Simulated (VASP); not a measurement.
Crystal: TeO2.

```
Te O
1.0
     4.81561    0.00000    0.00000
     0.00000    4.81561    0.00000
     0.00000    0.00000    7.43916
Te O
4 8
Cartesian
  4.7323 4.7323 3.7196
  2.4912 2.3244 5.5794
  2.3244 2.4912 1.8598
  0.0834 0.0834 0.0000
  3.6162 4.1330 2.2785
  1.1994 0.6826 5.9980
  4.1330 3.6162 5.1607
  1.7252 3.6072 0.4187
  0.6826 1.1994 1.4411
  1.2084 3.0904 3.3009
  3.6072 1.7252 7.0205
  3.0904 1.2084 4.1383
```

The cell is a database's computed one.

Base run:

```yaml
Program: VASP 6.6.1
Functional: r2SCAN
Potentials_or_basis: VASP PAW PBE potentials, release 64 (Te, O)
Cutoff: 520 eV
k_mesh: 4 × 4 × 4
Occupations: gaussian, width 0.02 eV
Spin: no spin polarisation
```

Its results: band gap on the k mesh 3.32 eV, indirect (least direct gap 3.37 eV); pressure -1.2 GPa; largest force 0.588 eV/Å.

Task: The run is repeated on the same cell with these changes: functional from r2SCAN to PBEsol; cutoff from 520 eV to 700 eV. What comes out?

Result: Band gap on the k mesh 2.88 eV, indirect (least direct gap 2.93 eV); pressure 0.0 GPa; largest force 0.004 eV/Å.

r2SCAN gives the wider gap, since meta-GGAs in the generalised Kohn-Sham scheme recover part of the derivative discontinuity.

Caveats: the PAW data sets were made with another functional, which shifts forces and pressure a little; spin-orbit coupling is left out, which moves the levels of the heavy elements.

A k mesh can miss the band edges.

Wall-clock times with 12 atoms in the input: PBEsol single point, 2.4 min; r2SCAN single point, 4.7 min. They ran on one MPI rank of Intel Xeon 6975P-C (Granite Rapids). Launch command: `mpirun -np 1 vasp_std > vasp.out`. Each time covers all that its run computed. The hosts were shared with other jobs.
